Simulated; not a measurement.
# ZrCl2: the cost of one run

Computed with an electronic-structure code (DFT PBE+D3(BJ), scalar-relativistic, plane waves, PAW, unless a step's input says otherwise).

1 further run of the same task is left out (set aside as unsound or not needed).

### Step 1. The starting structure

The structure is trigonal, space group R3m (No. 160). Conventional cell: a = 3.382 Å, b = 3.382 Å, c = 19.380 Å, α = 90.00°, β = 90.00°, γ = 120.00°. Zr (site symmetry 3m) is surrounded by 6 Cl at 2.58 to 2.59 Å. Cl (site symmetry 3m) has 3 Zr at 2.59 Å as nearest neighbours. Cl (site symmetry 3m) is surrounded by 3 Zr at 2.58 Å.

Coordinates:

```
Zr Cl
1.0
     1.69100    0.97630    6.46000
    -1.69100    0.97630    6.46000
     0.00000   -1.95260    6.46000
Zr Cl
1 2
Direct
  0.00000 0.00000 0.00000
  0.57900 0.57900 0.57900
  0.75400 0.75400 0.75400
```

The structure comes from the Crystallography Open Database.

### Step 2. Probe: one point at the start

input.yaml reads:

```yaml
crystal:
  lattice:
    - [1.6910004513, 0.9762995657, 6.46]
    - [-1.6910004513, 0.9762995657, 6.46]
    - [0.0, -1.9525991315, 6.46]
  atoms:
    - { symbol: Zr, position: [0.0, 0.0, 0.0] }
    - { symbol: Cl, position: [0.579, 0.579, 0.579] }
    - { symbol: Cl, position: [0.754, 0.754, 0.754] }
basis:
  ecutwfc: 420
kpoints:
  mp_grid: { grid: [6, 6, 6] }
hamiltonian:
  xc: pbe
  dispersion: d3bj
scf:
  occupations: { method: gaussian, width: 0.1 }
output:
  forces: true
  stress: true
  eigenvalues: true
```

**Question.** How long does this run take on 1 thread of an Arm CPU, shared host, and how much memory does it need?

About 3 s, with a peak of 0.34 GiB.

Hardware: one thread of Arm Neoverse V1. The machine was shared with other jobs. The program was a development build.
